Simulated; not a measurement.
# LaS (Fm-3m): a series of runs

The runs below take LaS through single point, equation of state, with RPBE+D3(BJ)+ATM.

Everything below comes from runs of the program. Logs are shortened: lines on timing, memory, paths and dates and some standing lists are left out, and cuts for length are marked.

## (1) The crystal as given

The structure is cubic, space group Fm-3m (No. 225). The conventional cell has a = 5.854 Å, b = 5.854 Å, c = 5.854 Å, α = 90.00°, β = 90.00°, γ = 90.00°. La (site symmetry m-3m) has 6 S at 2.93 Å as nearest neighbours. S (site symmetry m-3m) has 6 La at 2.93 Å as nearest neighbours.

## (2) Single point, RPBE+D3(BJ)+ATM, spin-orbit coupling, no magnetisation, 23.57 Å³/atom (volume scaled by 0.94)

Contents of input.yaml:

```yaml
crystal:
  lattice:
    - [0.0, 2.8672485402, 2.8672485402]
    - [2.8672485402, 0.0, 2.8672485402]
    - [2.8672485402, 2.8672485402, 0.0]
  atoms:
    - { symbol: La, position: [0.0, 0.0, 0.0] }
    - { symbol: S, position: [0.5, 0.5, 0.5] }
kpoints:
  mp_grid: { grid: [6, 6, 6] }
scf:
  occupations: { method: fermi_dirac, width: 0.15 }
hamiltonian:
  xc: rpbe
  dispersion: d3bjatm
  pseudopotentials:
    kind: all_electron
    lapw: { basis_error: 0.001 }
    nuclear_model: point
magnetization:
  noncollinear: true
  spin_orbit: true
output:
  forces: true
  stress: true
  eigenvalues: true
```

Potentials or basis: all-electron LAPW, point nuclei.

On the command line:

```bash
dft run input.yaml --threads 2 --pin off --max-ram 6144MiB --backend cpu --events-out ev --progress --plain --runs-dir out
```

Standard output:

```text
Warning: RAYON_NUM_THREADS=2 ignored (pool sized by the plan → 2); use --threads N
LAPW: plane waves up to 6.789 Å⁻¹, error target 1.0e-3 eV per atom; Dirac's equation on spinors; S in spheres of 1.317 Å, 14 of its electrons in bands; La in spheres of 1.550 Å, 29 of its electrons in bands (how accurate: hamiltonian.pseudopotentials.lapw.basis_error, Limitations)
Engine: dft, aarch64-unknown-linux-gnu
Pseudopotentials: kind: all_electron
Pseudopotential: La, LAPW, valence charge 29, lapw/all_electron/dirac/La, Dirac's equation, point nucleus
Pseudopotential: S, LAPW, valence charge 14, lapw/all_electron/dirac/S, Dirac's equation, point nucleus
Functional definition: RPBE
  parameter kappa = 0.804
  parameter beta = 0.06672455060314922
  exchange = rpbe_x(kappa = kappa, mu = beta*pi^2/3)
  correlation = pbe_c(beta = beta)
non-collinear run that drives no moment, with spin-orbit: no starting moment large enough to seed its density (crystal.atoms[].spin), no starting occupations that ask for one, no magnetisation constraint and no magnetic field, so the semilocal B_xc is pinned to zero
Crystal: 2 atoms, lattice volume = 47.144 Å³
Basis set: ecut = 175.6151256820087 eV, 259 PW (Γ), exchange–correlation at level 2
Bands: 52, of which v1, the nominal top of the filled ones, is band 43 counted from 1 (42 counted from 0)
Symmetry: 48 space group operations + 48 with time reversal
Magnetic group: BNS 225.117 (UNI 1619), of the structure as read, at distance tolerance 3.6e-5 Å
k-points: 16 of 216
Non-local potential: La, projectors of the file, none
Non-local potential: S, projectors of the file, none
Initial density: superposition of atomic densities (chi_scale 0.1, normalization cell, long waves kept (reshape's long-wave potential 0.00 eV rms))
Initial wavefunctions: plane waves of lowest kinetic energy (no species holds an atomic orbital)
Functional: x = rpbe, c = pbe(β = 0.06672455060314922)
iter 1 solved again at ethr=1.22e-3 eV; its pass at ethr=1.00e-1 eV (dr2=5.25e-1 eV) is discarded
SCF iter   1: F=—  HF=-242119.425348 eV  |F-HF|=—  |Δ(HF+E_count)|=         —  Δρ=2.36e-2  dr2=5.25e-1  dr2_m=0.00e0 (ungated)  ethr=1.22e-3  |M|=0.00e0 ∫|m|=0.00e0 μB  β_m=0.30  ⟨swp⟩=2.0  Hψ=5410  notcnv=0
preconditioner: auto → none  [insulator: Δε(μ)=0.500 eV  Ē_g=12.126 eV  σ=0.150 eV  W_gap=0.60  n_scr=14 (ndim 8)  ℏωp=20.9 eV  f_vac=0.000  D(μ)=0.68/eV (n_scr^D=0)  ε∞_Penn≈4.0]
SCF iter   2: F=—  HF=-242119.285406 eV  |F-HF|=—  |Δ(HF+E_count)|=   1.40e-1  Δρ=1.04e-2  dr2=9.35e-2  dr2_m=0.00e0 (ungated)  ethr=1.22e-3  |M|=0.00e0 ∫|m|=0.00e0 μB  β_m=0.38  ⟨swp⟩=2.0  Hψ=2688  notcnv=0
SCF iter   3: F=—  HF=-242119.275271 eV  |F-HF|=—  |Δ(HF+E_count)|=   1.01e-2  Δρ=4.05e-3  dr2=1.30e-2  dr2_m=0.00e0 (ungated)  ethr=2.17e-4  |M|=0.00e0 ∫|m|=0.00e0 μB  β_m=0.49  ⟨swp⟩=2.1  Hψ=2655  notcnv=0
iter 4 solved again at ethr=1.02e-6 eV; its pass at ethr=3.01e-5 eV (dr2=4.38e-4 eV) is discarded
SCF iter   4: F=—  HF=-242119.278150 eV  |F-HF|=—  |Δ(HF+E_count)|=         —  Δρ=8.66e-4  dr2=4.39e-4  dr2_m=0.00e0 (ungated)  ethr=1.02e-6  |M|=0.00e0 ∫|m|=0.00e0 μB  β_m=0.54  ⟨swp⟩=2.0  Hψ=4434  notcnv=0
the basis was enlarged: its passes take 5.9 MiB over the memory plan, 2 of 2 planned eigensolver slots
SCF iter   5: F=—  HF=-242119.278573 eV  |F-HF|=—  |Δ(HF+E_count)|=   4.23e-4  Δρ=1.06e-4  dr2=3.67e-6  dr2_m=0.00e0 (ungated)  ethr=1.02e-6  |M|=0.00e0 ∫|m|=0.00e0 μB  β_m=0.66  ⟨swp⟩=3.0  Hψ=2835  notcnv=0
SCF iter   6: F=—  HF=-242119.278586 eV  |F-HF|=—  |Δ(HF+E_count)|=   1.33e-5  Δρ=1.82e-5  dr2=1.43e-7  dr2_m=0.00e0 (ungated)  ethr=8.54e-9  |M|=0.00e0 ∫|m|=0.00e0 μB  β_m=0.81  ⟨swp⟩=3.1  Hψ=2970  notcnv=0
SCF iter   7: F=-242119.278587 eV  HF=-242119.278587 eV  |F-HF|=0.00e0  |Δ(HF+E_count)|=   2.45e-7  Δρ=2.75e-6  dr2=5.57e-9  dr2_m=0.00e0 (ungated)  ethr=3.32e-10  |M|=0.00e0 ∫|m|=0.00e0 μB  ⟨swp⟩=3.0  Hψ=2931  notcnv=0
SCF 1 converged in 7 iterations: F = -242119.278587 eV  dr2 = 5.57e-9
SCF converged after 7 iterations
Magnetization: |M| = 0.0000 μB,  M = (+0.0000, +0.0000, +0.0000) μB
Absolute magnetization: 0.0000 μB (∫|m|)
  site 0: m = (+0.0000, +0.0000, +0.0000) μB, |m| = 0.0000 μB  (R = 1.55 Å)
  site 1: m = (+0.0000, +0.0000, +0.0000) μB, |m| = 0.0000 μB  (R = 1.32 Å)
Free energy (F): -242119.278587 eV
Harris-Foulkes:  -242119.278587 eV  (|F-HF|=0.00e0)
Internal energy: -242119.222659 eV  (E = F + TS)
E sigma→0 (E₀):  -242119.250623 eV
Entropy (-TS):   -0.055928 eV (-27.964 meV/atom)
Fermi energy:    15.420296 eV
--- Per-component energies (eV) ---
  E_band       = -3527.689126
  E_kinetic    = 258412.188884
  E_xc         = -6270.540773
  E_electrostatic = -494255.401817  (all electrons and nuclei)
  E_disp       = -5.468953  (pairwise vdW)
  E_smearing   = -0.055928  (= −TS)
  E_closure    = 0.000000  (closes the sum)
  E_atoms      = -242101.359140  (free atoms, spherical and without spin; not in F)
  Σ components = -242119.278587   (vs F -242119.278587, Δ=0.00e0)
  Basis errors (estimates in eV, not in F): energy 4.4e-4 per atom: plane waves 3.9e-4 (2.2e-4 summed), levels above the bands 2.5e-7, relativity 2.1e-8, radial functions 4.8e-5, core shells 1.7e-12; eigenvalues (radial functions only) 8.9e-7; not estimated: angular momenta, meshes, grids; target (lapw.basis_error) 1.0e-3; muffin-tin radii S 1.317 Å, La 1.550 Å
--- Forces (eV/Å), atoms counted from 1 ---
  atom   1  La     0.00000000    -0.00000000     0.00000000
  atom   2  S     -0.00000000    -0.00000000    -0.00000000
  max |Σ_I F_I| component: 2.03e-24 eV/Å
--- Stress (GPa, compression-positive) ---
      -15.549106       0.000000      -0.000000
        0.000000     -15.549106       0.000000
       -0.000000       0.000000     -15.549106
  P = ⅓ Tr σ = -15.5491 GPa (-155.491 kbar)
--- Band table (eV; the first three rows and the last of 16) ---
  k-point 0: bands = ["-243.9579", "-243.9579", "-191.2000", "-191.2000", "-189.5279", "-189.5279", "-172.4377", "-172.4377", "-172.4377", "-172.4377", "-136.6021", "-136.6021", "-135.3415", "-135.3415", "-135.3415", "-135.3415", "-83.3008", "-83.3008", "-83.3008", "-83.3008", "-80.3366", "-80.3366", "-80.3363", "-80.3363", "-80.3363", "-80.3363", "-17.4750", "-17.4750", "-2.7103", "-2.7103", "-0.2650", "-0.2650", "-0.2650", "-0.2650", "1.3437", "1.3437", "11.9664", "11.9664", "12.1334", "12.1334", "12.1334", "12.1334", "15.5487", "15.5487", "15.5487", "15.5487", "15.6382", "15.6382", "16.6104", "16.6104", "16.6104", "16.6104"]
  k-point 1: bands = ["-243.9579", "-243.9579", "-191.2000", "-191.2000", "-189.5279", "-189.5279", "-172.4377", "-172.4377", "-172.4377", "-172.4377", "-136.6021", "-136.6021", "-135.3415", "-135.3415", "-135.3415", "-135.3415", "-83.3008", "-83.3008", "-83.3008", "-83.3008", "-80.3366", "-80.3366", "-80.3363", "-80.3363", "-80.3363", "-80.3363", "-17.4492", "-17.4492", "-2.8405", "-2.8405", "-0.7264", "-0.7264", "-0.2827", "-0.2827", "1.9830", "1.9830", "11.2319", "11.2319", "11.5087", "11.5087", "11.5728", "11.5728", "15.5260", "15.5260", "15.9619", "15.9619", "16.0085", "16.0085", "17.1287", "17.1287", "17.1442", "17.1442"]
  k-point 2: bands = ["-243.9579", "-243.9579", "-191.2000", "-191.2000", "-189.5279", "-189.5279", "-172.4377", "-172.4377", "-172.4377", "-172.4377", "-136.6021", "-136.6021", "-135.3415", "-135.3415", "-135.3415", "-135.3415", "-83.3008", "-83.3008", "-83.3007", "-83.3007", "-80.3366", "-80.3366", "-80.3363", "-80.3363", "-80.3363", "-80.3363", "-17.3970", "-17.3970", "-3.1327", "-3.1327", "-1.1960", "-1.1960", "-0.3175", "-0.3175", "2.8612", "2.8612", "9.9982", "9.9982", "10.7480", "10.7480", "10.7844", "10.7844", "16.0175", "16.0175", "16.7619", "16.7619", "16.7957", "16.7957", "17.4178", "17.4178", "17.4506", "17.4506"]
  k-point 15: bands = ["-243.9579", "-243.9579", "-191.2000", "-191.2000", "-189.5279", "-189.5279", "-172.4377", "-172.4377", "-172.4377", "-172.4377", "-136.6021", "-136.6021", "-135.3415", "-135.3415", "-135.3415", "-135.3415", "-83.3007", "-83.3007", "-83.3007", "-83.3007", "-80.3366", "-80.3366", "-80.3363", "-80.3363", "-80.3363", "-80.3363", "-17.3390", "-17.3390", "-3.1474", "-3.1474", "-1.0484", "-1.0484", "-0.8819", "-0.8819", "1.9912", "1.9912", "10.8673", "10.8673", "11.6181", "11.6181", "11.8646", "11.8646", "14.7689", "14.7689", "16.7943", "16.7943", "17.2663", "17.2663", "17.4379", "17.4379", "17.5068", "17.5068"]
```

Wall time 13 s (2 threads of Arm Neoverse V2, shared host); peak memory 0.38 GiB.

What came out:

| Property | Result |
| --- | --- |
| Free energy | -242119.2786 eV |
| Pressure | -15.5 GPa |
| Band gap on the k mesh | none (metal or under the smearing width) |

Caveat: the k mesh is thin for a metal, which can move the energy by tens of meV per atom; pairwise dispersion overbinds metals, which lowers pressure and volume.

## (3) Single point, RPBE+D3(BJ)+ATM, spin-orbit coupling, no magnetisation, 24.07 Å³/atom (volume scaled by 0.96)

input.yaml: that of step 2 with these lines changed.

```diff
@@ -2,5 +2,5 @@
   lattice:
-    - [0.0, 2.8672485402, 2.8672485402]
-    - [2.8672485402, 0.0, 2.8672485402]
-    - [2.8672485402, 2.8672485402, 0.0]
+    - [0.0, 2.8874410966, 2.8874410966]
+    - [2.8874410966, 0.0, 2.8874410966]
+    - [2.8874410966, 2.8874410966, 0.0]
   atoms:
```

Potentials or basis: all-electron LAPW, point nuclei.

On the command line:

```bash
dft run input.yaml --threads 2 --pin off --max-ram 6144MiB --backend cpu --events-out ev --progress --plain --runs-dir out
```

Wall time 13 s (2 threads of Arm Neoverse V2, shared host); peak memory 0.38 GiB.

It converged, with:

```yaml
Free_energy: -242119.1767 eV
Pressure: -17.0 GPa
Band_gap_on_the_k_mesh: none (metal or under the smearing width)
```

Caveat: the k mesh is thin for a metal, which can move the energy by tens of meV per atom; pairwise dispersion overbinds metals, which lowers pressure and volume.

## (4) Single point, RPBE+D3(BJ)+ATM, spin-orbit coupling, no magnetisation, 24.58 Å³/atom (volume scaled by 0.98)

input.yaml: that of step 3 with these lines changed.

```diff
@@ -2,5 +2,5 @@
   lattice:
-    - [0.0, 2.8874410966, 2.8874410966]
-    - [2.8874410966, 0.0, 2.8874410966]
-    - [2.8874410966, 2.8874410966, 0.0]
+    - [0.0, 2.9073551128, 2.9073551128]
+    - [2.9073551128, 0.0, 2.9073551128]
+    - [2.9073551128, 2.9073551128, 0.0]
   atoms:
```

On the command line:

```bash
dft run input.yaml --threads 2 --pin off --max-ram 6144MiB --backend cpu --events-out ev --progress --plain --runs-dir out
```

Run time: 13 s. Hardware: 2 threads of Arm Neoverse V2, shared host; peak memory 0.38 GiB.

Results (log left out):

* Free energy: -242119.0665 eV
* Pressure: -18.2 GPa
* Band gap on the k mesh: none (metal or under the smearing width)

Caveat: the k mesh is thin for a metal, which can move the energy by tens of meV per atom; pairwise dispersion overbinds metals, which lowers pressure and volume.

## (5) Single point, RPBE+D3(BJ)+ATM, spin-orbit coupling, no magnetisation, 25.08 Å³/atom

input.yaml: that of step 4 with these lines changed.

```diff
@@ -2,5 +2,5 @@
   lattice:
-    - [0.0, 2.9073551128, 2.9073551128]
-    - [2.9073551128, 0.0, 2.9073551128]
-    - [2.9073551128, 2.9073551128, 0.0]
+    - [0.0, 2.927, 2.927]
+    - [2.927, 0.0, 2.927]
+    - [2.927, 2.927, 0.0]
   atoms:
```

On the command line:

```bash
dft run input.yaml --threads 2 --pin off --max-ram 6144MiB --backend cpu --events-out ev --progress --plain --runs-dir out
```

Wall time 14 s (2 threads of Arm Neoverse V2, shared host); peak memory 0.38 GiB.

The run converged. Its results:

| Quantity | Value |
| --- | --- |
| Free energy | -242118.9493 eV |
| Pressure | -19.2 GPa |
| Band gap on the k mesh | none (metal or under the smearing width) |

Caveat: the k mesh is thin for a metal, which can move the energy by tens of meV per atom; pairwise dispersion overbinds metals, which lowers pressure and volume.

## (6) Single point, RPBE+D3(BJ)+ATM, spin-orbit coupling, no magnetisation, 25.58 Å³/atom (volume scaled by 1.02)

input.yaml: that of step 5 with these lines changed.

```diff
@@ -2,5 +2,5 @@
   lattice:
-    - [0.0, 2.927, 2.927]
-    - [2.927, 0.0, 2.927]
-    - [2.927, 2.927, 0.0]
+    - [0.0, 2.9463846709, 2.9463846709]
+    - [2.9463846709, 0.0, 2.9463846709]
+    - [2.9463846709, 2.9463846709, 0.0]
   atoms:
```

Potentials or basis: all-electron LAPW, point nuclei.

On the command line:

```bash
dft run input.yaml --threads 2 --pin off --max-ram 6144MiB --backend cpu --events-out ev --progress --plain --runs-dir out
```

Run time: 13 s. Hardware: 2 threads of Arm Neoverse V2, shared host; peak memory 0.38 GiB.

The run converged. Its results:

* Free energy: -242118.8260 eV
* Pressure: -20.1 GPa
* Band gap on the k mesh: none (metal or under the smearing width)

Caveat: the k mesh is thin for a metal, which can move the energy by tens of meV per atom; pairwise dispersion overbinds metals, which lowers pressure and volume.

## (7) Single point, RPBE+D3(BJ)+ATM, spin-orbit coupling, no magnetisation, 26.08 Å³/atom (volume scaled by 1.04)

input.yaml: that of step 6 with these lines changed.

```diff
@@ -2,5 +2,5 @@
   lattice:
-    - [0.0, 2.9463846709, 2.9463846709]
-    - [2.9463846709, 0.0, 2.9463846709]
-    - [2.9463846709, 2.9463846709, 0.0]
+    - [0.0, 2.965517575, 2.965517575]
+    - [2.965517575, 0.0, 2.965517575]
+    - [2.965517575, 2.965517575, 0.0]
   atoms:
```

On the command line:

```bash
dft run input.yaml --threads 2 --pin off --max-ram 6144MiB --backend cpu --events-out ev --progress --plain --runs-dir out
```

Wall time 14 s (2 threads of Arm Neoverse V2, shared host); peak memory 0.38 GiB.

The run converged. Its results:

* Free energy: -242118.6975 eV
* Pressure: -20.9 GPa
* Band gap on the k mesh: none (metal or under the smearing width)

Caveat: the k mesh is thin for a metal, which can move the energy by tens of meV per atom; pairwise dispersion overbinds metals, which lowers pressure and volume.

## (8) Single point, RPBE+D3(BJ)+ATM, spin-orbit coupling, no magnetisation, 26.58 Å³/atom (volume scaled by 1.06)

input.yaml: that of step 7 with these lines changed.

```diff
@@ -2,5 +2,5 @@
   lattice:
-    - [0.0, 2.965517575, 2.965517575]
-    - [2.965517575, 0.0, 2.965517575]
-    - [2.965517575, 2.965517575, 0.0]
+    - [0.0, 2.9844067312, 2.9844067312]
+    - [2.9844067312, 0.0, 2.9844067312]
+    - [2.9844067312, 2.9844067312, 0.0]
   atoms:
```

On the command line:

```bash
dft run input.yaml --threads 2 --pin off --max-ram 6144MiB --backend cpu --events-out ev --progress --plain --runs-dir out
```

Run time: 13 s. Hardware: 2 threads of Arm Neoverse V2, shared host; peak memory 0.38 GiB.

It converged, with:

```yaml
Free_energy: -242118.5647 eV
Pressure: -21.5 GPa
Band_gap_on_the_k_mesh: none (metal or under the smearing width)
```

Caveat: the k mesh is thin for a metal, which can move the energy by tens of meV per atom; pairwise dispersion overbinds metals, which lowers pressure and volume.

## (9) Equation of state, RPBE+D3(BJ)+ATM, spin-orbit coupling, no magnetisation

Potentials or basis: all-electron LAPW, point nuclei.

No new run: the results of the series are fitted here.

What came out:

```
Equilibrium volume : outside the volumes run
```

Energy against volume, from the lowest point:
| volume (Å³/atom) | energy (meV/atom) |
| --- | --- |
| 23.572 | 0.00 |
| 24.074 | 50.94 |
| 24.575 | 106.02 |
| 25.077 | 164.65 |
| 25.578 | 226.31 |
| 26.080 | 290.54 |
| 26.581 | 356.93 |
